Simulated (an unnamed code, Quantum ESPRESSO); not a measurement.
This is a calculation of Cu3Pd for Quantum ESPRESSO 7.5. Atoms were shifted at random by some hundredths of an Å from the given cell, which wasn't relaxed again for these runs. 

pw.in

```
&CONTROL
  calculation = 'scf'
  prefix = 'pwscf'
  outdir = './tmp'
  pseudo_dir = './pseudo'
  tprnfor = .true.
  tstress = .true.
  disk_io = 'nowf'
/
&SYSTEM
  ibrav = 0
  nat = 4
  ntyp = 2
  ecutwfc = 56
  ecutrho = 448
  nbnd = 48
  occupations = 'smearing'
  smearing = 'fd'
  degauss = 0.00367493
/
&ELECTRONS
  conv_thr = 8d-10
  electron_maxstep = 120
  mixing_beta = 0.5
/
ATOMIC_SPECIES
Pd   106.4200 pd_pbesol_v1.4.uspp.F.UPF
Cu    63.5460 cu_pbesol_v1.2.uspp.F.UPF
CELL_PARAMETERS angstrom
   3.6900000000    0.0000000000    0.0000000000
   0.0000000000    3.6900000000    0.0000000000
   0.0000000000    0.0000000000    3.6900000000
ATOMIC_POSITIONS crystal
Pd    -0.0039850000    0.0080550000    0.0015630000
Cu     0.5006490000    0.5039140000    0.0001100000
Cu     0.4882410000   -0.0031550000    0.4947910000
Cu    -0.0059900000    0.4801990000    0.4967540000
K_POINTS automatic
7 7 7 0 0 0
```

Potentials or basis: GBRV 1.5 PBEsol.

Run with:

```sh
$ OMP_NUM_THREADS=1 mpirun -n 2 pw.x -nk 2 -in pw.in > pw.out
```

Problem. Set up the same calculation for the unnamed code. Potentials or basis there: all-electron LAPW, scalar-relativistic.

Solution. As run (cutoffs and basis follow the program's own potentials, and thresholds, step limits or extra output files can differ):

The input input.yaml:

```yaml
crystal:
  lattice:
    - [3.69, 0.0, 0.0]
    - [0.0, 3.69, 0.0]
    - [0.0, 0.0, 3.69]
  atoms:
    - { symbol: Pd, position: [-0.003985, 0.008055, 0.001563] }
    - { symbol: Cu, position: [0.500649, 0.503914, 0.00011] }
    - { symbol: Cu, position: [0.488241, -0.003155, 0.494791] }
    - { symbol: Cu, position: [-0.00599, 0.480199, 0.496754] }
kpoints:
  mp_grid: { grid: [7, 7, 7] }
scf:
  occupations: { method: fermi_dirac, width: 0.05 }
hamiltonian:
  xc: pbesol
  pseudopotentials: { kind: all_electron, lapw: { basis_error: 0.001 } }
output:
  forces: true
  stress: true
  eigenvalues: true
  populations: true
```

Potentials or basis: all-electron LAPW, scalar-relativistic.

Launch:

```sh
$ dft run input.yaml --threads 2 --pin off --max-ram 8192MiB --backend cpu --events-out ev --progress --plain --runs-dir out
```

Both were run:

|  | Quantum ESPRESSO | unnamed code |
| --- | --- | --- |
| Pressure | -4.0 GPa | -4.2 GPa |
| Largest force | 0.668 eV/Å | 0.655 eV/Å |

Where the unnamed code's input types no cutoff or centring, it takes its own default and a Γ-centred mesh.

Pressure is positive in compression.

Wall time of the runs with 4 atoms in the input: PBEsol single point in the unnamed code, 3.7 min on 2 threads of Arm Neoverse V2. The hosts were shared with other jobs. The unnamed code was a development build.
